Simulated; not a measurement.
# Calculated with an electronic-structure code: Cs2ReCl6, settings compared

The input file (plane waves):

```yaml
crystal:
  lattice:
    - [0.0, 5.157031, 5.157031]
    - [5.157031, 0.0, 5.157031]
    - [5.157031, 5.157031, 0.0]
  atoms:
    - { symbol: Cs, position: [0.25, 0.25, 0.25] }
    - { symbol: Cs, position: [0.75, 0.75, 0.75] }
    - { symbol: Cl, position: [0.7698, 0.2302, 0.2302] }
    - { symbol: Cl, position: [0.2302, 0.7698, 0.2302] }
    - { symbol: Cl, position: [0.2302, 0.7698, 0.7698] }
    - { symbol: Cl, position: [0.7698, 0.2302, 0.7698] }
    - { symbol: Cl, position: [0.2302, 0.2302, 0.7698] }
    - { symbol: Cl, position: [0.7698, 0.7698, 0.2302] }
    - { symbol: Re, position: [0.0, 0.0, 0.0] }
  symmetry: { tolerance: 0.0003 }
kpoints:
  mp_grid: { grid: [3, 3, 3], shift: [0, 0, 0] }
magnetization:
  spin_polarized: false
scf:
  occupations: { method: fermi_dirac, width: 0.0775 }
hamiltonian:
  pseudopotentials: { kind: paw }
  xc: pbe
total_charge: -2
basis:
  ecutwfc: 420
output:
  forces: true
  stress: true
  eigenvalues: true
```

Run with:

```bash
dft run input.yaml --threads 1 --pin off --max-ram 2560MiB --backend cpu --events-out ev --progress --plain --runs-dir out
```

Origin of the cell: a database entry, scaled a little.

Output of this run (shortened):

```
Pseudopotentials: kind: paw
Pseudopotential: Cs, paw, valence charge 9, recommended cutoff 420 eV (normal), Cs.paw
Pseudopotential: Cl, paw, valence charge 7, recommended cutoff 420 eV (normal), Cl.paw
Pseudopotential: Re, paw, valence charge 15, recommended cutoff 420 eV (normal), Re.paw
Functional definition: PBE
  exchange = pbe_x(kappa = kappa, mu = beta*pi^2/3)
  correlation = pbe_c(beta = beta)
Crystal: 9 atoms, lattice volume = 274.302 Å³
Basis set: ecut = 420 eV, 5329 PW (Γ), exchange–correlation on 100×100×100 points (8 copies of the dense FFT grid, shifted against one another)
Bands: 48, of which v1, the nominal top of the filled ones, is band 39 counted from 1 (38 counted from 0)
Symmetry: 48 space group operations
Space group: Fm-3m (ITA 225), of the structure as read, at distance tolerance 1.9e-3 Å
[… 7 lines left out …]
Initial density: superposition of atomic densities (neutral atoms scaled as one to the charged cell's electrons: chi_scale 0, normalization atom), corrected by the library's trained network
Functional: x = pbe(κ = 0.804, μ = 0.219515), c = pbe(β = 0.066725)
SCF iter   1: F=—  HF=-28687.640676 eV  Δρ=2.63e-2  dr2=3.17e0
SCF iter   2: F=—  HF=-28687.067412 eV  Δρ=1.75e-2  dr2=9.45e-1  defer=9
SCF iter   3: F=—  HF=-28686.762935 eV  Δρ=4.44e-3  dr2=1.74e-1  defer=9
SCF iter   4: F=—  HF=-28686.744551 eV  Δρ=3.28e-3  dr2=8.06e-2  defer=9
SCF iter   5: F=—  HF=-28686.733208 eV  Δρ=1.79e-3  dr2=2.28e-2  defer=9
SCF iter   6: F=—  HF=-28686.729104 eV  Δρ=3.58e-4  dr2=4.08e-4  defer=9
SCF iter   7: F=—  HF=-28686.729088 eV  Δρ=5.04e-5  dr2=8.96e-6  defer=9
SCF iter   8: F=—  HF=-28686.728951 eV  Δρ=9.27e-6  dr2=1.97e-7  defer=9
SCF iter   9: F=-28686.728951 eV  HF=-28686.728951 eV  Δρ=1.14e-6  dr2=3.95e-9
SCF 1 converged in 9 iterations: F = -28686.728951 eV  dr2 = 3.95e-9
SCF converged after 9 iterations
Free energy (F): -28686.728951 eV
Harris-Foulkes:  -28686.728951 eV  (|F-HF|=1.89e-9)
Internal energy: -28686.559413 eV  (E = F + TS)
E sigma→0 (E₀):  -28686.644182 eV
Entropy (-TS):   -0.169538 eV (-18.838 meV/atom)
Fermi energy:    6.606995 eV
--- Per-component energies (eV) ---
  E_band       = -507.291857
  E_kinetic    = 1822.368226
  E_local      = -4655.749735  (includes V_loc(G=0)·N_el)
  E_nonlocal   = 286.420212
  E_hartree    = 1760.121616
  E_xc         = -1413.144448
  E_vxc        = -1312.467874  (∫ρ·V_xc dr)
  E_paw        = -22750.823971  (= ΣΔE_a)
  E_vpaw       = -168.103191  (= ΣTr[D̂ρ^β])
  E_aug_tail   = 0.000456  (compensation charges beyond the density's cutoff)
  E_ewald      = -3735.751770
  E_smearing   = -0.169538  (= −TS)
  E_deformation_potential = -22.163509  (in the stress; not in F)
  Σ components = -28686.728951   (vs F -28686.728951, Δ=0.00e0)
--- Forces (eV/Å), atoms counted from 1 ---
  atom   1  Cs     0.000000     0.000000     0.000000
  atom   2  Cs     0.000000     0.000000    -0.000000
[… 2 lines left out …]
  atom   5  Cl    -0.746343    -0.000000     0.000000
  atom   6  Cl    -0.000000    -0.746343     0.000000
  atom   7  Cl    -0.000000    -0.000000     0.746343
  atom   8  Cl     0.000000    -0.000000    -0.746343
  atom   9  Re     0.000000    -0.000000     0.000000
  max |Σ_I F_I| component: 1.13e-16 eV/Å
--- Stress (GPa, compression-positive) ---
       -0.252409      -0.000000      -0.000000
        0.000000      -0.252409      -0.000000
       -0.000000      -0.000000      -0.252409
  P = ⅓ Tr σ = -0.2524 GPa (-2.524 kbar)
```

The same input was run again with these changes:

1. `hamiltonian.pseudopotentials` { kind: paw } → { kind: paw, source: jth }; `hamiltonian.hubbard` default → { sites: [{ species: Re, l: d, u_eff: 5.0 }], double_counting: fll }; `kpoints.mp_grid.grid` [3, 3, 3] → [4, 4, 4]
2. `basis.ecutwfc` 420 → "22.0 Ry"; `kpoints.mp_grid.grid` [3, 3, 3] → [2, 2, 2]
3. `magnetization` { spin_polarized: false } → { spin_polarized: true } (starts: ferro); `scf.occupations.width` 0.0775 → default; `scf.occupations.method` fermi_dirac → tetrahedron; `scf.convergence.dr2_threshold` default → 1.0e-09; typed moments: Cs1 2, Cs2 1, Cl3 2, Cl4 2, Cl5 2, Cl6 3, Cl7 3, Cl8 2, Re9 2
4. `hamiltonian.xc` pbe → rpbe; `scf.n_extra_bands` default → 2

```csv
run,end,SCF iterations,P (GPa),max force component (eV/Å),moment (μB),ΔE(σ→0) (meV/atom)
base,converged,9,–,0.746,–,0
1,converged,14,–,1.119,–,–
2,converged,9,–,0.746,–,16.12
3,converged,16,–,0.758,1.00,-8.58
4,converged,9,–,0.906,–,–
```

Energies are compared only where functional, datasets, charge and starting cell are the same.

Not properties of the system: run 2 (too coarse or loose: `basis.ecutwfc` = "22.0 Ry", `kpoints.mp_grid.grid` = [2, 2, 2]).

Caveats of the base run: charged cell with a uniform background, whose pressure depends on convention; no moments, though an odd count or open d shells may carry them; no spin-orbit coupling, though heavy elements are present; the k mesh is coarse if the cell is a metal.

Run 1: the cutoff lies below the datasets' advice.
Run 2: the cutoff lies below the datasets' advice.
Run 3: a starting moment was lost; forces and stress under tetrahedra may miss the slope of the energy; one start, so the magnetic state may not be the lowest.
Run 4: forces of this functional can be a tenth off on datasets made under PBE.

Time of the base run: 8.3 s of wall time on 1 CPU thread(s) of a shared host, from the program's own first density.
